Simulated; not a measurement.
# BeS (F-43m) in the unnamed code: settings compared, part 3 of 3

The unnamed code. Earlier steps stand in the parts before.

## (5) Electric field gradients, r2SCAN0

File input.yaml:

```yaml
crystal:
  lattice:
    - [0.0, 2.425, 2.425]
    - [2.425, 0.0, 2.425]
    - [2.425, 2.425, 0.0]
  atoms:
    - { symbol: S, position_ang: [3.6375, 3.6375, 3.6375] }
    - { symbol: Be, position_ang: [0.0, 0.0, 0.0] }
hamiltonian:
  xc: r2scan0
  pseudopotentials: { kind: paw, source: jth }
kpoints:
  mp_grid: { grid: [6, 6, 6] }
scf:
  occupations: { method: gaussian, width: 0.02 }
output:
  forces: true
  stress: true
  eigenvalues: true
  efg: {}
```

Potentials or basis: JTH PAW.

On the command line:

```console
dft run input.yaml --threads 1 --pin off --max-ram 2560MiB --backend cpu --events-out ev --progress --plain --runs-dir out
```

Standard output:

```text
Warning: the checks of this S dataset prove no rule for summing its radial tables, as where they were carried onto another mesh than they were made on, and Gregory's rule is taken, under which a leading mesh point left out moves its sums only by what lay on the interval it spanned. That does not make them correct, and they differ from Quantum ESPRESSO's on this file; a re-export a fraction of a mesh step off can move them. hamiltonian.pseudopotentials.radial_quadrature: simpson_from_first_knot sums it by `pw.x`'s rule; on a PAW file no value gives `pw.x`'s numbers. What more to know: hamiltonian.pseudopotentials.radial_quadrature, in the input reference
Warning: the checks of this Be dataset prove no rule for summing its radial tables, as where they were carried onto another mesh than they were made on, and Gregory's rule is taken, under which a leading mesh point left out moves its sums only by what lay on the interval it spanned. That does not make them correct, and they differ from Quantum ESPRESSO's on this file; a re-export a fraction of a mesh step off can move them. hamiltonian.pseudopotentials.radial_quadrature: simpson_from_first_knot sums it by `pw.x`'s rule; on a PAW file no value gives `pw.x`'s numbers. What more to know: hamiltonian.pseudopotentials.radial_quadrature, in the input reference
Warning: output.stress: scf.convergence.dr2_threshold = 1e-7 eV (the SCF's general default) is looser than the 2e-10 eV advised for a printed stress (1e-10 eV for each atom of the cell: 2). What an SCF threshold leaves in a stress goes as its square root, and in the free energy as the threshold itself, and one threshold admits the most on a small cell: of the crystals measured, under no hybrid functional and no lock of the moments, on runs that ended without the residual-converged pass, on stresses that held no estimate of that error, the worst erred by over 100 MPa in a component at 1e-7 eV an atom and by under 5 at 1e-10. Set scf.convergence.dr2_threshold to 2e-10 eV or tighter. The threshold is an SCF's pass mark: one that does not reach it within its budget of iterations ends unconverged, or closes short of it on a stop that the run arms, and scf.convergence.dr2_threshold's page says what that costs each kind of run
Warning: output.stress: scf.exx.energy_threshold = 1e-6 eV is looser than the 2e-8 eV advised for a stress under a hybrid functional (1e-8 eV for each atom of the cell: 2). Every SCF of the exchange loop can meet its threshold on dr2 while the loop round them stops early: no threshold on dr2 bounds what that leaves in the stress. Set scf.exx.energy_threshold to 2e-8 eV or tighter. The threshold is the loop's pass mark: a loop that does not reach it within its budget of cycles ends unconverged, and scf.exx.energy_threshold's page has the law
Warning: RAYON_NUM_THREADS=1 ignored (pool sized by the plan → 1); use --threads N
Engine: dft, aarch64-unknown-linux-gnu
Pseudopotentials: kind: paw
Pseudopotential: S, paw, valence charge 6, recommended cutoff 780 eV (normal), S.paw
Pseudopotential: Be, paw, valence charge 4, recommended cutoff 1080 eV (normal), Be.paw
[... 80 lines left out ...]
--- Stress (GPa, compression-positive) ---
        0.347935       0.000000      -0.000000
       -0.000000       0.347935       0.000000
       -0.000000       0.000000       0.347935
  P = ⅓ Tr σ = 0.3479 GPa (3.479 kbar)
--- PAW observables at the nuclei: V_zz in 10²¹ V/m², potentials from the cell's mean, atoms counted from 1 ---
  atom   1  S  V_zz =    +0.000000   η = 0.0000   by run symmetry: forbidden
            electrostatic potential = -1631.372495 V   contact ρ = none
  atom   2  Be V_zz =    -0.000000   η = 0.0000   by run symmetry: forbidden
            electrostatic potential = -241.196589 V   contact ρ = none
--- Band table (eV; the first three rows and the last of 16) ---
  k-point 0: bands = ["-101.0141", "-10.9031", "4.6175", "4.6175", "4.6175", "12.5731", "12.5731", "12.5731", "12.8333"]
  k-point 1: bands = ["-101.0141", "-10.5514", "2.5320", "4.2630", "4.2630", "12.4697", "13.1946", "13.1946", "14.9699"]
  k-point 2: bands = ["-101.0141", "-9.6728", "-0.5125", "3.6991", "3.6991", "12.3640", "13.6127", "13.6127", "17.6757"]
  k-point 15: bands = ["-101.0141", "-8.4093", "-0.6082", "0.7854", "1.0929", "11.8340", "13.5166", "17.3578", "17.8110"]
```

It took 84 s on 1 thread of Arm Neoverse V1, shared host; peak memory 1.9 GiB.

What came out:

- Free energy: -1310.4703 eV
- Pressure: 0.3 GPa
- Band gap on the k mesh: 5.03 eV, indirect (least direct gap 7.96 eV)

Caveat: the thresholds are loose for stress.

## (6) Electric field gradients, r2SCAN+rVV10

File input.yaml:

```yaml
crystal:
  lattice: { a: 4.85, b: 4.85, c: 4.85, alpha: 90.0, beta: 90.0, gamma: 90.0 }
  space_group: 216
  reduce_to_primitive: true
  atoms:
    - { symbol: S, wyckoff: "4c", position: [0.25, 0.25, 0.25] }
    - { symbol: Be, wyckoff: "4a", position: [0.0, 0.0, 0.0] }
hamiltonian:
  xc: r2scan
  pseudopotentials: { kind: paw, core: small }
  dispersion: rvv10
kpoints:
  mp_grid: { grid: [9, 9, 9] }
scf:
  occupations: { method: methfessel_paxton, width: 0.1 }
output:
  forces: true
  stress: true
  eigenvalues: true
  efg: {}
```

Potentials or basis: unnamed-code PAW.

On the command line:

```console
dft run input.yaml --threads 1 --pin off --max-ram 2560MiB --backend cpu --events-out ev --progress --plain --runs-dir out
```

Standard output:

```text
Warning: of Be the run reads no dataset of the core that `hamiltonian.pseudopotentials.core` asks for: this build lists none beside the file that it uses, or the input names that file
Warning: RAYON_NUM_THREADS=1 ignored (pool sized by the plan → 1); use --threads N
crystal.space_group: 216 is read as F-43m: the typed cell holds S4Be4 (S 4c, Be 4a). Least distances (Å): S–S 3.429, S–Be 2.100, Be–Be 3.429
crystal.space_group generates its sites in this order, which a site index counts, at these fractional coordinates of the primitive cell where crystal.reduce_to_primitive is true, and else of the cell that is read (crystal.supercell repeats the list replica by replica, and crystal.defects acts on that): 0: S [0.250000, 0.250000, 0.250000]; 1: Be [0.000000, 0.000000, 0.000000];
[... 9 set-up lines as earlier in the session ...]
[... 47 lines left out ...]
  E_ewald      = -300.820390
  E_core_change = -0.121794  (= ΣΔE_core)
  E_smearing   = 0.000000  (= −TS)
  E_closure    = -0.000000  (closes the sum)
  Σ components = -1000.958086   (vs F -1000.958086, Δ=0.00e0)
--- Forces (eV/Å), atoms counted from 1 ---
  atom   1  S     -0.00000000    -0.00000000    -0.00000000
  atom   2  Be    -0.00000000     0.00000000    -0.00000000
  max |Σ_I F_I| component: 8.90e-17 eV/Å
--- Stress (GPa, compression-positive) ---
        0.507066       0.000000       0.000000
        0.000000       0.507066       0.000000
        0.000000       0.000000       0.507066
  P = ⅓ Tr σ = 0.5071 GPa (5.071 kbar)
--- PAW observables at the nuclei: V_zz in 10²¹ V/m², potentials from the cell's mean, atoms counted from 1 ---
  atom   1  S  V_zz =    +0.000000   η = 0.0000   by run symmetry: forbidden
            electrostatic potential = -1631.915755 V   contact ρ = none
  atom   2  Be V_zz =    -0.000000   η = 0.0000   by run symmetry: forbidden
            electrostatic potential = -240.445309 V   contact ρ = none
--- Band table (eV; the first three rows and the last of 35) ---
  k-point 0: bands = ["-9.1794", "5.1314", "5.1314", "5.1314", "11.3436", "11.3436", "11.3436", "11.7609"]
  k-point 1: bands = ["-9.0319", "4.1314", "4.9680", "4.9680", "11.3396", "11.6452", "11.6452", "12.7754"]
  k-point 2: bands = ["-8.6170", "2.2173", "4.6139", "4.6139", "11.2888", "12.1829", "12.1829", "14.7100"]
  k-point 34: bands = ["-6.9196", "0.5360", "1.2297", "2.0307", "11.8445", "13.2643", "14.1451", "15.8101"]
```

Wall time 5.1 s (1 thread of Arm Neoverse V1, shared host); peak memory 0.4 GiB.

What came out:

```yaml
Free_energy: -1000.9581 eV
Pressure: 0.5 GPa
Band_gap_on_the_k_mesh: 3.61 eV, indirect (least direct gap 6.21 eV)
```

Caveat: odd divisions of the mesh miss points on the zone boundary, where band edges often lie, so the gap on the mesh can be too wide; the PAW data sets come from PBE, with cores solved anew for the run's functional, which leaves a small shift of forces and pressure.

## (7) For comparison

An earlier run on the cell as given: functional PBE; potentials or basis unnamed-code PAW; cutoff 420 eV (not typed: the program's choice for these potentials); k mesh 9 × 9 × 9; occupations fermi-dirac, width 0.05 eV; no spin polarisation.

- Pressure: 1.5 GPa
- Band gap on the k mesh: 3.20 eV, indirect (least direct gap 5.65 eV)

## (8) Summary

| task | level | potentials or basis | k mesh | cutoff (eV) | smearing | q mesh | points for each segment of the path | other keys | gap on the mesh (eV) | pressure (GPa) |
| --- | --- | --- | --- | --- | --- | --- | --- | --- | --- | --- |
| density of states | r2SCAN+D3(BJ) | JTH PAW | 9 × 9 × 9 | 1080 | fermi-dirac 0.01 eV | - | - | - | 3.66 | -0.4 |
| electric field gradients | r2SCAN+rVV10 | unnamed-code PAW | 9 × 9 × 9 | 500 | methfessel-paxton 0.1 eV | - | - | - | 3.61 | 0.5 |
| phonons | PBE+D4 | JTH PAW | 6 × 6 × 6 | 1080 | fixed | 2 × 2 × 2 | 8 | scf.lower_state_search = standard | 3.11 | - |
| electric field gradients | r2SCAN0 | JTH PAW | 6 × 6 × 6 | 1080 | gaussian 0.02 eV | - | - | - | 5.03 | 0.3 |
| single point | PBE | unnamed-code PAW | 9 × 9 × 9 | 420 | fermi-dirac 0.05 eV | - | - | - | 3.20 | 1.5 |

Alike in all rows: no spin polarisation; cell as given.

Caveats: odd divisions of the mesh miss points on the zone boundary, where band edges often lie, so the gap on the mesh can be too wide (some runs); the dispersion damping was fitted for another functional or another form of the correction (some runs); the PAW data sets come from PBE, with cores solved anew for the run's functional, which leaves a small shift of forces and pressure (some runs); the thresholds are loose for stress (some runs).

Absolute energies hang on the potentials; compare differences alone.
